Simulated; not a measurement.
# HfGe2: relaxing cell and atoms

Wanted: the geometry at rest of HfGe2 (a database entry, slightly rescaled), relaxing cell and atoms, and its electronic structure there.

Program: an electronic-structure code. Level of theory: DFT, PBE, no spin polarisation, plane waves, PAW. These are calculated values, not measurements.

## (1) The system as given

It takes space group Cmcm (No. 63, orthorhombic). The conventional cell has a = 3.787 Å, b = 14.893 Å, c = 3.752 Å, α = 90.00°, β = 90.00°, γ = 90.00°. Around Hf (site symmetry m2m) lie 10 Ge at 2.76 to 3.10 Å. Around Ge (site symmetry m2m) lie 4 Ge at 2.67 Å and 4 Hf at 2.85 to 2.86 Å. Ge (site symmetry m2m) is surrounded by 2 Ge at 2.57 Å and 4 Hf at 2.76 Å.

Structure file:

```xyz
6
Lattice="3.7871 0.0000 0.0000 1.8936 -7.4464 0.0000 0.0000 0.0000 -3.7518" Properties=species:S:1:pos:R:3 pbc="T T T"
Hf    1.8936   -5.8677   -2.8138
Hf    3.7871   -1.5786   -0.9379
Ge    3.7871   -3.7232   -2.8138
Ge    1.8936   -3.7232   -0.9379
Ge    1.8936   -0.8787   -2.8138
Ge    3.7871   -6.5677   -0.9379
```

It starts from an earlier solution of the starting cell (checkpoint.read).

## (2) The walk to rest

input.yaml reads:

```yaml
crystal:
  lattice:
    - [3.787103, 0.0, 0.0]
    - [1.893552, -7.446362, 0.0]
    - [0.0, 0.0, -3.751767]
  atoms:
    - { symbol: Hf, position: [0.106, 0.788, 0.75] }
    - { symbol: Hf, position: [0.894, 0.212, 0.25] }
    - { symbol: Ge, position: [0.75, 0.5, 0.75] }
    - { symbol: Ge, position: [0.25, 0.5, 0.25] }
    - { symbol: Ge, position: [0.441, 0.118, 0.75] }
    - { symbol: Ge, position: [0.559, 0.882, 0.25] }
  symmetry: { tolerance: 0.0003 }
kpoints:
  mp_grid: { grid: [5, 5, 5], shift: [0, 0, 0] }
magnetization:
  spin_polarized: false
scf:
  occupations: { method: fermi_dirac }
  lower_state_search: "off"
hamiltonian:
  pseudopotentials: { kind: paw }
  xc: pbe
basis:
  ecutwfc: 420
  fft_grid_basis: typed
relax:
  max_steps: 80
  cell: { p_target: 0.0 }
output:
  forces: true
  stress: true
  eigenvalues: true
  bader: true
  populations: true
  elf: true
  write_potential: true
  volumetric_format: npy
  dos:
    e_range: [-12, 8]
    de: 0.05
    projected: { site_lists: { Ge: [Ge], Hf: [Hf] } }
  write_density: true
checkpoint:
  read: saved_state
```

Started as:

```sh
$ dft run input.yaml --threads 2 --pin off --max-ram 3584MiB --backend cpu --events-out ev --progress --plain --runs-dir out
```

Output, cut to the lines that bear on the results:

```text
Warning: checkpoint.read: basis.xc_grid differs: saved 1, current 2 (points along each axis for each point of the dense box; where the key is left out runs that use forces, runs that use the stress, dielectric runs by a finite field, finite-displacement phonons, runs of [...]
Warning: RAYON_NUM_THREADS=2 ignored (pool sized by the plan → 2); use --threads N
[...]
Pseudopotentials: kind: paw
Pseudopotential: Hf, paw, valence charge 26, recommended cutoff 420 eV (normal), Hf.paw
Pseudopotential: Ge, paw, valence charge 14, recommended cutoff 420 eV (normal), Ge.paw
Functional definition: PBE
[...]
Crystal: 6 atoms, lattice volume = 105.800 Å³
Basis set: ecut = 420 eV, 2059 PW (Γ), exchange–correlation on 54×108×54 points (8 copies of the dense FFT grid, shifted against one another)
Bands: 65, of which v1, the nominal top of the filled ones, is band 54 counted from 1 (53 counted from 0)
Symmetry: 8 space group operations
Space group: Cmcm (ITA 63), of the structure as read, at distance tolerance 1.4e-3 Å
k-points: 27 of 125
[...]
SCF iter   1: F=—  HF=-48625.469444 eV  |F-HF|=—  |Δ(HF+E_count)|=         —  Δρ=1.80e-3  dr2=6.38e-3  ethr=5.88e-6  ⟨swp⟩=2.0  Hψ=7725  notcnv=0
[...]
relax step   1: F+E_penalty+E_count = -48625.46841773 eV  Δ(F+E_penalty+E_count) = +0.000e0 eV  max|allowed force component| = 3.098e-1 eV/Å  Δτ_max = 0.0000 Å  P = +3.852 GPa  Ω = 105.800 Å³  (8 SCF iters, dr2 threshold 1.00e-7 eV, accepted)
[...]
relax step   2: F+E_penalty+E_count = -48625.44929534 eV  Δ(F+E_penalty+E_count) = +1.912e-2 eV  max|allowed force component| = 4.698e-1 eV/Å  Δτ_max = 0.0652 Å  P = -3.305 GPa  Ω = 112.667 Å³  energy of the carried Pulay correction = -1.677e-3 eV  (9 SCF iters, dr2 threshold 6.00e-7 eV, [...]
relax step   3: F+E_penalty+E_count = -48625.52629173 eV  Δ(F+E_penalty+E_count) = -5.787e-2 eV  max|allowed force component| = 4.264e-2 eV/Å  Δτ_max = 0.0361 Å  P = -0.000 GPa  Ω = 109.050 Å³  energy of the carried Pulay correction = -8.071e-4 eV  (13 SCF iters, accepted)
[...]
SCF iter   8: F=-48625.526460 eV  HF=-48625.526460 eV  |F-HF|=4.98e-9  |Δ(HF+E_count)|=   2.53e-8  Δρ=2.78e-6  dr2=1.21e-8  ethr=1.05e-10  ⟨swp⟩=8.1  Hψ=10964  notcnv=0
```

## (3) The log goes on

The log, continued:

```text
SCF 4 converged in 8 iterations: F = -48625.526460 eV  dr2 = 1.21e-8
relax step   4: F+E_penalty+E_count = -48625.52645980 eV  Δ(F+E_penalty+E_count) = -1.681e-4 eV  max|allowed force component| = 1.674e-2 eV/Å  Δτ_max = 0.0090 Å  P = +0.088 GPa  Ω = 108.897 Å³  energy of the carried Pulay correction = -7.698e-4 eV  (8 SCF iters, dr2 threshold 1.14e-7 eV, accepted)
Crystal: 6 atoms, lattice volume = 109.000 Å³
Basis set: ecut = 420 eV, 2107 PW (Γ), exchange–correlation on 54×108×54 points (8 copies of the dense FFT grid, shifted against one another)
iter 1 solved again at ethr=7.55e-7 eV; its pass at ethr=3.10e-3 eV (dr2=8.15e-4 eV) is discarded
SCF iter   1: F=—  HF=-48625.526922 eV  |F-HF|=—  |Δ(HF+E_count)|=         —  Δρ=4.61e-4  dr2=8.35e-4  ethr=7.55e-7  ⟨swp⟩=2.3  Hψ=6917  notcnv=0
preconditioner: auto → Kerker (q_TF=auto, 2.724 Å⁻¹)  [metal: Δε(μ)=0.108 eV  Ē_g=20.472 eV  σ=0.100 eV  W_gap=0.26  n_scr=44 (ndim 8)  ℏωp=36.3 eV  f_vac=0.000  D(μ)=1.59/eV (n_scr^D=2)]
SCF iter   2: F=—  HF=-48625.526841 eV  |F-HF|=—  |Δ(HF+E_count)|=   8.08e-5  Δρ=2.79e-4  dr2=3.90e-4  ethr=7.55e-7  ⟨swp⟩=1.0  Hψ=1755  notcnv=0
SCF iter   3: F=—  HF=-48625.526776 eV  |F-HF|=—  |Δ(HF+E_count)|=   6.55e-5  Δρ=8.30e-5  dr2=2.72e-5  ethr=3.61e-7  ⟨swp⟩=2.3  Hψ=2287  notcnv=0
SCF iter   4: F=—  HF=-48625.526775 eV  |F-HF|=—  |Δ(HF+E_count)|=   3.44e-7  Δρ=5.40e-5  dr2=8.22e-6  ethr=2.51e-8  ⟨swp⟩=2.0  Hψ=3111  notcnv=0
SCF iter   5: F=—  HF=-48625.526773 eV  |F-HF|=—  |Δ(HF+E_count)|=   2.11e-6  Δρ=2.40e-5  dr2=8.76e-7  ethr=7.61e-9  ⟨swp⟩=2.0  Hψ=2460  notcnv=0
SCF iter   6: F=—  HF=-48625.526773 eV  |F-HF|=—  |Δ(HF+E_count)|=   2.32e-7  Δρ=1.09e-5  dr2=1.69e-7  ethr=8.11e-10  ⟨swp⟩=2.0  Hψ=2939  notcnv=0
SCF iter   7: F=-48625.526773 eV  HF=-48625.526773 eV  |F-HF|=1.60e-8  |Δ(HF+E_count)|=   2.84e-9  Δρ=3.94e-6  dr2=2.87e-8  ethr=1.08e-10  ⟨swp⟩=7.9  Hψ=10949  notcnv=0
SCF 5 converged in 7 iterations: F = -48625.526773 eV  dr2 = 2.87e-8
relax step   5: F+E_penalty+E_count = -48625.52677300 eV  Δ(F+E_penalty+E_count) = -3.132e-4 eV  max|allowed force component| = 3.989e-3 eV/Å  Δτ_max = 0.0031 Å  P = +0.016 GPa  Ω = 109.000 Å³  energy of the carried Pulay correction = -7.950e-4 eV  (7 SCF iters, dr2 threshold 1.16e-7 eV, accepted)
Initial wavefunctions: pseudopotential atomic-orbital guess (no wavefunctions were taken with the density)
iter 1 solved again at ethr=2.82e-8 eV; its pass at ethr=3.10e-3 eV (dr2=3.05e-5 eV) is discarded
SCF iter   1: F=—  HF=-48625.523792 eV  |F-HF|=—  |Δ(HF+E_count)|=         —  Δρ=9.64e-4  dr2=2.13e-5  ethr=2.82e-8  ⟨swp⟩=3.0  Hψ=9713  notcnv=0
preconditioner: auto → Kerker (q_TF=auto, 2.724 Å⁻¹)  [metal: Δε(μ)=0.106 eV  Ē_g=20.470 eV  σ=0.100 eV  W_gap=0.26  n_scr=44 (ndim 8)  ℏωp=36.3 eV  f_vac=0.000  D(μ)=1.59/eV (n_scr^D=2)]
SCF iter   2: F=—  HF=-48625.526575 eV  |F-HF|=—  |Δ(HF+E_count)|=   2.78e-3  Δρ=4.90e-4  dr2=5.60e-6  ethr=1.97e-8  ⟨swp⟩=2.3  Hψ=2154  notcnv=0
SCF iter   3: F=—  HF=-48625.527519 eV  |F-HF|=—  |Δ(HF+E_count)|=   9.44e-4  Δρ=4.86e-5  dr2=2.80e-7  ethr=5.18e-9  ⟨swp⟩=2.0  Hψ=2452  notcnv=0
SCF iter   4: F=—  HF=-48625.527526 eV  |F-HF|=—  |Δ(HF+E_count)|=   7.87e-6  Δρ=2.87e-6  dr2=8.66e-9  ethr=2.59e-10  ⟨swp⟩=2.9  Hψ=3449  notcnv=0
SCF iter   5: F=—  HF=-48625.527526 eV  |F-HF|=—  |Δ(HF+E_count)|=   6.83e-9  Δρ=1.54e-6  dr2=3.51e-9  ethr=8.02e-12  ⟨swp⟩=2.0  Hψ=2681  notcnv=0
SCF iter   6: F=—  HF=-48625.527526 eV  |F-HF|=—  |Δ(HF+E_count)|=  5.46e-10  Δρ=5.66e-7  dr2=8.01e-10  ethr=3.25e-12  ⟨swp⟩=2.9  Hψ=3236  notcnv=0
SCF iter   7: F=—  HF=-48625.527526 eV  |F-HF|=—  |Δ(HF+E_count)|=  5.09e-11  Δρ=2.24e-7  dr2=1.07e-10  ethr=1.00e-12  ⟨swp⟩=2.0  Hψ=2365  notcnv=0
SCF iter   8: F=-48625.527526 eV  HF=-48625.527526 eV  |F-HF|=0.00e0  |Δ(HF+E_count)|=    0.00e0  Δρ=4.41e-8  dr2=5.66e-12  ethr=1.00e-12  ⟨swp⟩=5.2  Hψ=7730  notcnv=0
SCF 6 converged in 8 iterations: F = -48625.527526 eV  dr2 = 5.66e-12
relax step   6: F+E_penalty+E_count = -48625.52752643 eV  Δ(F+E_penalty+E_count) = -7.534e-4 eV  max|allowed force component| = 3.869e-3 eV/Å  Δτ_max = 0.0000 Å  P = +0.017 GPa  Ω = 109.000 Å³  stress off target by 3.71e-2 GPa  SCF on the basis re-selected at this cell (its energy is not comparable with the rows above)  (8 SCF iters)
basis re-selected at this cell: Δ(F+E_penalty+E_count) = -7.534e-4 eV, ΔP = +0.001 GPa vs the last step (what re-selecting the basis moved, of the pressure what is left beyond the Pulay correction that the steps carried, after the strain that the cell walked since its last selection, with what the two solves' SCF thresholds leave and, on support functions, any second-order correction that the steps lacked; it is no measure of the basis error at this ecutwfc). This SCF's stress stands 3.71e-2 GPa from its target on what of the cell is left free (relax.cell.stress_tol is 5.00e-2 GPa) and its largest allowed force component is 3.87e-3 eV/Å (relax.f_tol is 1.00e-2 eV/Å): within both
SCF converged after 8 iterations
Free energy (F): -48625.527526 eV
Harris-Foulkes:  -48625.527526 eV  (|F-HF|=0.00e0)
Internal energy: -48625.475795 eV  (E = F + TS)
E sigma→0 (E₀):  -48625.501661 eV
Entropy (-TS):   -0.051731 eV (-8.622 meV/atom)
Fermi energy:    16.327388 eV
--- Per-component energies (eV) ---
  E_band       = -314.294465
  E_kinetic    = 1294.068784
  E_local      = -18815.765070  (includes V_loc(G=0)·N_el)
  E_nonlocal   = -818.083821
  E_hartree    = 8607.091518
  E_xc         = -904.679647
  E_vxc        = -794.453576  (∫ρ·V_xc dr)
  E_paw        = -21929.234958  (= ΣΔE_a)
  E_vpaw       = 1605.754852  (= ΣTr[D̂ρ^β])
  E_aug_tail   = 0.001304  (compensation charges beyond the density's cutoff)
  E_ewald      = -16058.873905
  E_smearing   = -0.051731  (= −TS)
  E_closure    = -0.000000  (closes the sum)
  Σ components = -48625.527526   (vs F -48625.527526, Δ=0.00e0)
--- Forces (eV/Å), atoms counted from 1 ---
  atom   1  Hf    -0.00000000     0.00376710     0.00000000
  atom   2  Hf     0.00000000    -0.00376710    -0.00000000
  atom   3  Ge    -0.00000000     0.00070638    -0.00000000
  atom   4  Ge     0.00000000    -0.00070638     0.00000000
  atom   5  Ge    -0.00000000     0.00386913    -0.00000000
  atom   6  Ge     0.00000000    -0.00386913     0.00000000
  max |Σ_I F_I| component: 0.00e0 eV/Å
--- Stress (GPa, compression-positive) ---
        0.037126       0.000000       0.000000
        0.000000      -0.020845      -0.000000
        0.000000      -0.000000       0.033707
  P = ⅓ Tr σ = 0.0167 GPa (0.167 kbar)
--- Band table (eV; the first three rows and the last of 27) ---
  k-point 0: bands = ["-46.1449", "-46.1419", "-14.8809", "-14.8338", "-14.8227", "-14.7964", "-14.7961", "-14.7742", "-8.4867", "-8.4841", "-8.4447", "-8.3957", "-8.3700", "-8.3684", "-8.3422", "-8.3216", "-8.3111", "-8.3018", "-8.2966", "-8.2947", "-8.2881", "-8.2767", "-8.2641", "-8.2339", "-8.2160", "-8.2139", "-8.1745", "-8.1516", "3.4816", "3.8549", "3.8558", "3.8590", "3.8598", "3.8612", "3.8631", "3.8678", "3.8688", "3.8690", "3.8702", "3.8707", "3.8724", "3.8767", "3.8785", "5.3916", "7.3425", "11.9397", "13.3387", "13.4107", "13.5290", "13.6235", "14.1415", "14.2356", "14.3273", "16.0932", "17.7640", "18.0752", "18.1097", "18.2918", "18.3031", "18.3671", "18.5709", "18.8085", "20.0187", "20.1645", "20.2287"]
  k-point 1: bands = ["-46.1440", "-46.1416", "-14.8742", "-14.8320", "-14.8313", "-14.8230", "-14.8017", "-14.7938", "-8.4747", "-8.4547", "-8.4318", "-8.3782", "-8.3772", "-8.3707", "-8.3425", "-8.3289", "-8.3167", "-8.2891", "-8.2891", "-8.2833", "-8.2810", "-8.2745", "-8.2629", "-8.2466", "-8.2236", "-8.2210", "-8.1857", "-8.1850", "3.8238", "3.8547", "3.8593", "3.8599", "3.8610", "3.8631", "3.8644", "3.8672", "3.8696", "3.8714", "3.8722", "3.8728", "3.8732", "3.8756", "3.9762", "5.7508", "7.7508", "10.0673", "11.3992", "13.5815", "13.7126", "14.0761", "14.1299", "14.2359", "15.2036", "16.1057", "16.9459", "17.3038", "17.3098", "17.3847", "18.6111", "19.3882", "19.4693", "19.7727", "20.4351", "20.8351", "21.2977"]
  k-point 2: bands = ["-46.1423", "-46.1413", "-14.8795", "-14.8768", "-14.8280", "-14.8246", "-14.8234", "-14.8065", "-8.4421", "-8.4030", "-8.4010", "-8.3758", "-8.3654", "-8.3643", "-8.3534", "-8.3342", "-8.2985", "-8.2860", "-8.2851", "-8.2726", "-8.2688", "-8.2634", "-8.2630", "-8.2624", "-8.2514", "-8.2421", "-8.2395", "-8.2137", "3.8479", "3.8509", "3.8589", "3.8594", "3.8600", "3.8602", "3.8627", "3.8651", "3.8709", "3.8719", "3.8729", "3.8741", "3.8778", "3.8781", "5.2665", "6.8087", "7.2465", "8.3215", "10.1406", "11.8630", "13.8443", "13.9602", "14.5579", "14.6101", "15.8165", "16.4040", "16.7523", "17.0296", "17.5901", "18.2570", "18.4457", "18.8676", "18.9350", "19.0646", "20.0740", "20.2616", "21.3244"]
  k-point 26: bands = ["-46.1411", "-46.1402", "-14.8859", "-14.8813", "-14.8685", "-14.8680", "-14.8169", "-14.8003", "-8.4415", "-8.4007", "-8.4005", "-8.3894", "-8.3658", "-8.3652", "-8.3626", "-8.3619", "-8.3100", "-8.3018", "-8.2997", "-8.2953", "-8.2942", "-8.2879", "-8.2629", "-8.2560", "-8.2158", "-8.2090", "-8.1912", "-8.1745", "3.8516", "3.8522", "3.8595", "3.8604", "3.8644", "3.8659", "3.8667", "3.8673", "3.8704", "3.8705", "3.8719", "3.8727", "3.8731", "3.8745", "6.5138", "7.0265", "7.9714", "8.2682", "10.4868", "11.7257", "12.1616", "12.8557", "13.1752", "13.3618", "13.8287", "14.1756", "17.4126", "18.1258", "18.4241", "18.9036", "19.2932", "19.5450", "19.9060", "20.0591", "20.3263", "20.6057", "21.8294"]
--- Relaxed structure (5 steps of the walk, 4 accepted, 1 SCFs on fresh bases) ---
  F+E_penalty+E_count = -48625.52752643 eV   max|allowed force component| = 3.869e-3 eV/Å   (the final SCF, on the basis selected at the relaxed cell)
  cell:  # Å, volume = 109.0003 Å³
    - [3.850906937090449, 1.2928819926722248e-7, -5.171319868627935e-18]
    - [1.9254537198909483, -7.48644491437364, -2.5856601165849966e-18]
    - [5.1230682739715876e-18, 8.016379486427073e-26, -3.7808473863596492]
  atoms:
    - { symbol: Hf, position: [0.10383652127971399, 0.7923269574405719, 0.75] }
    - { symbol: Hf, position: [0.8961634787202859, 0.20767304255942798, 0.25] }
    - { symbol: Ge, position: [0.7501366409302352, 0.4997267181395292, 0.75] }
    - { symbol: Ge, position: [0.24986335906976442, 0.5002732818604707, 0.25] }
    - { symbol: Ge, position: [0.4382578960214714, 0.123484207957057, 0.75] }
    - { symbol: Ge, position: [0.5617421039785284, 0.876515792042943, 0.25] }
--- Löwdin populations: 6 sites ---
  site symbol       q [e]
     0     Hf     25.6850
     1     Hf     25.6850
     2     Ge     14.0783
     3     Ge     14.0783
     4     Ge     14.1506
     5     Ge     14.1506
  spilling = 0.001593 (of n_electrons = 108.000000)
--- Bader charges: 6 sites ---
  site symbol  charge [e]  shift [e]
     0     Hf      1.3906     0.0001
     1     Hf      1.3906     0.0001
     2     Ge     -0.5127     0.0000
     3     Ge     -0.5127     0.0000
     4     Ge     -0.8779     0.0001
     5     Ge     -0.8778     0.0001
  estimated error of the sums over rays = 8.5e-4 e
```

It took 66 s on 2 threads of Arm Neoverse V2, shared host; peak memory 0.53 GiB.

Relaxation path:

```tsv
step	energy from step 1 (eV/cell)	largest force component (eV/Å)	pressure (GPa)	volume (Å³)
1	0.0000	0.3098	3.85	105.80
2x	0.0191	0.4698	-3.31	112.67
3	-0.0579	0.0426	0.00	109.05
4	-0.0580	0.0167	0.09	108.90
5	-0.0584	0.0040	0.02	109.00
6	-0.0591	0.0039	0.02	109.00
```

Step 1 is the start. Step 6 repeats the geometry before on a plane-wave basis chosen anew for that cell, so the energy can jump there without any move; the table keeps such jumps. 1 step was tried and not accepted (marked x).

| input's cell | before | after | change |
| --- | --- | --- | --- |
| a (Å) | 3.787 | 3.851 | +1.7 % |
| b (Å) | 7.683 | 7.730 | +0.6 % |
| c (Å) | 3.752 | 3.781 | +0.8 % |
| γ (°) | 75.73 | 75.58 | -0.16° |
| volume (Å³/atom) | 17.63 | 18.17 | +3.0 % |

The largest move, 0.04 Å, apart from the change of the cell, is shared by several atoms, Ge5 among them.

## (4) Total and projected density of states

States per cell by energy window, from dos.tsv and pdos.tsv (tetrahedra; eV from the Fermi level):

```tsv
from	to	total	Ge s	Ge p	Hf s	Hf d
-4.5	-4.0	1.50	0.14	0.94	0.09	0.32
-4.0	-3.5	1.27	0.08	0.82	0.07	0.28
-3.5	-3.0	1.60	0.07	1.06	0.03	0.40
-3.0	-2.5	2.27	0.07	1.39	0.02	0.75
-2.5	-2.0	2.51	0.07	1.31	0.02	1.08
-2.0	-1.5	1.97	0.09	0.92	0.01	0.91
-1.5	-1.0	1.27	0.07	0.54	0.01	0.63
-1.0	-0.5	0.95	0.06	0.38	0.01	0.49
-0.5	0.0	0.52	0.05	0.19	0.01	0.26
0.0	0.5	0.70	0.06	0.26	0.01	0.36
0.5	1.0	1.67	0.14	0.55	0.06	0.86
1.0	1.5	1.74	0.18	0.44	0.10	0.94
1.5	2.0	2.05	0.27	0.49	0.10	1.10
```

## (5) How the electrons are shared

Gathered by element (positive charge: electrons given up): Löwdin charges also hold the electrons that the projection spills.

```tsv
element	atoms	Bader charge (e)	Bader volume (Å³)	Löwdin charge (e)
Hf	2	+1.39	15.0	+0.32
Ge	4	-0.88 to -0.51	19.1 to 20.4	-0.15 to -0.08
```

The Löwdin projection spills 0.2 % of the electrons and depends on the orbitals chosen; where it disagrees with Bader's partition, neither is an observable.

## (6) Maps of the fields

Maps in the plane spanned by a and b at height 0.750 along c (axes of the input's cell), one cell: a runs left to right (12 points from zero), b bottom to top (23 points), 76° apart. Inside the augmentation spheres the fields are the smooth ones.

Valence density. Ten steps from '0' (0.06 e/Å³) to '9' (51.70 e/Å³), finer at the low end (step k begins (100^(k/10) - 1)/99 of the way up):
```
000000000000
221000000001
564200000013
787510000014
798620000014
577520000002
244310000000
011100000000
000000011110
000000124421
100000137962
100000026973
100000012442
000000001111
000000000000
000000000000
000000000000
000122110000
001256421000
001269831000
000147741000
000012321000
000001110000
```

ELF. Ten even steps from '0' (0.00) to '9' (0.84):
```
111234334311
442113333112
998411332126
999831232128
999951132117
999951234214
478621356521
112113676764
521136655556
642246541135
442235420003
442113430002
431002443113
531001245555
531001135676
432233234566
445544554444
466543456533
476410146743
476400025753
466410014664
346532234654
224543334542
```

Atoms within 0.2 Å of the plane, in fractions of a and b: Hf at (0.10, 0.79), Ge at (0.75, 0.50), Ge at (0.44, 0.12).

Scans along the contacts give these minima of the density:

```tsv
contact	length (Å)	minimum at (fraction)	density (e/Å³)	ELF
Ge5–Ge6	2.644	0.50	0.324	0.48
Hf1–Ge6	2.771	0.50	0.302	0.37
```

```
fraction  Ge5–Ge6  Hf1–Ge6
     0.2      3.6     9.47
     0.3    0.753     2.01
     0.4    0.389    0.449
     0.5    0.324    0.302
     0.6    0.389    0.396
     0.7    0.753    0.714
     0.8      3.6        3
```

(Smooth valence density in e/Å³ at fractions of each contact.)

## (7) Summary of results

| quantity | value |
| --- | --- |
| moves | 3 |
| energy gained | 9.7 meV/atom |
| largest move | 0.04 Å (Ge) |
| space group (0.01 Å), before / after | Cmcm / Cmcm |
| cell | a = 3.851 Å, b = 7.730 Å, c = 3.781 Å, α = 90.00°, β = 90.00°, γ = 75.58° |
| volume | 18.17 Å³/atom (+3.0 %) |
| pressure at the end | 0.02 GPa |
| formation energy (elements from separate runs) | -0.48 eV/atom |
| character | metal |
| density of states, mean within 0.25 eV of the Fermi level | 0.69 per eV per cell |
| Bader charges | Hf +1.39, Ge -0.88 to -0.51 e |

What this shows: The volume grew by 3.0 %, and the largest move of an atom is 0.04 Å apart from the change of the cell; the energy fell by 9.7 meV per atom. With 8 symmetry operations imposed, the end may be a saddle point towards distortions that break them. The cell is metallic; within 0.25 eV of the Fermi level the density of states averages 0.69 per eV per cell, mostly Hf d (50 %) and Ge p (36 %). Hf loses most charge (+1.39 e on average) and Ge gains most (-0.70 e). Set against separate runs on the elements (Hf hcp, Ge diamond), it forms at -0.48 eV per atom, a bound cell by that test.

Caveats: the k mesh is coarse for a cell without a gap.
